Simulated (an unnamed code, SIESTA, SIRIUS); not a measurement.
CaF2: 3 runs at one level of theory

```xyz
6
Lattice="3.5325 0.0000 0.0000 0.0000 4.1674 0.0000 0.0000 0.0000 5.9778" Properties=species:S:1:pos:R:3 pbc="T T T"
Ca    0.0000    3.5633    1.2070
Ca    0.0000    0.6041    4.1959
F     1.7663    3.7939    2.8698
F     0.0000    1.5287    2.0982
F     0.0000    2.6387    5.0871
F     1.7663    0.3735    5.8587
```

The cell comes from a database or a generator and needn't be the stable form of this composition.

Alike in all runs: task band structure; functional PBEsol; k mesh 8 × 7 × 5; occupations fermi-dirac, width 0.05 eV; no spin polarisation; no spin-orbit coupling. Pressure is positive in compression and, in plane waves, holds the error of the finite cutoff. Gaps are the smaller of the mesh's and the band path's.

```csv
program and potentials,plane-wave cutoff (eV),notes,band gap (eV),pressure (GPa),largest force (eV/Å)
"SIESTA, files PseudoDojo sr-pbesol-0.4.1-standard, DZP (energy shift 0.003 Ry; two zetas on semicore shells; d shell added on Ca)",-,atomic basis,6.09,-3.70,0.102
"SIRIUS, all-electron FP-LAPW, apw+lo standard",-,-,6.16,-,0.113
"unnamed code, all-electron LAPW, scalar-relativistic",-,-,6.15,-3.57,0.112
```

Force on atom 4 (F), eV/Å:

| program and potentials | x | y | z |
| --- | --- | --- | --- |
| SIESTA, files PseudoDojo sr-pbesol-0.4.1-standard, DZP (energy shift 0.003 Ry; two zetas on semicore shells; d shell added on Ca) | 0.000 | -0.093 | 0.041 |
| SIRIUS, all-electron FP-LAPW, apw+lo standard | 0.000 | -0.048 | 0.020 |
| unnamed code, all-electron LAPW, scalar-relativistic | 0.000 | -0.051 | 0.026 |

The band gap spans 6.09 (SIESTA, files PseudoDojo sr-pbesol-0.4.1-standard, DZP (energy shift 0.003 Ry; two zetas on semicore shells; d shell added on Ca)) to 6.16 eV (SIRIUS, all-electron FP-LAPW, apw+lo standard), with all-electron results at 6.15 to 6.16. The pressure spans -3.70 (SIESTA, files PseudoDojo sr-pbesol-0.4.1-standard, DZP (energy shift 0.003 Ry; two zetas on semicore shells; d shell added on Ca)) to -3.57 GPa (unnamed code, all-electron LAPW, scalar-relativistic), with all-electron results at -3.57. The paths' points differ, which is worth about 0.01 eV. Rows in atomic bases carry the error of their basis and grid, which can be large.

Differences between rows come from potentials, basis sets and numerical settings, since the functional is the same but for its coding. Runs on potential files found faulty are left out.

Wall-clock times with 6 atoms in the input: PBEsol band structure in the unnamed code, 55 s on 4 threads of Intel Xeon at 2.5 GHz (Skylake/Cascade Lake). The times give a sense of scale. The hosts were shared, so the times are rough. The unnamed code was a development build.
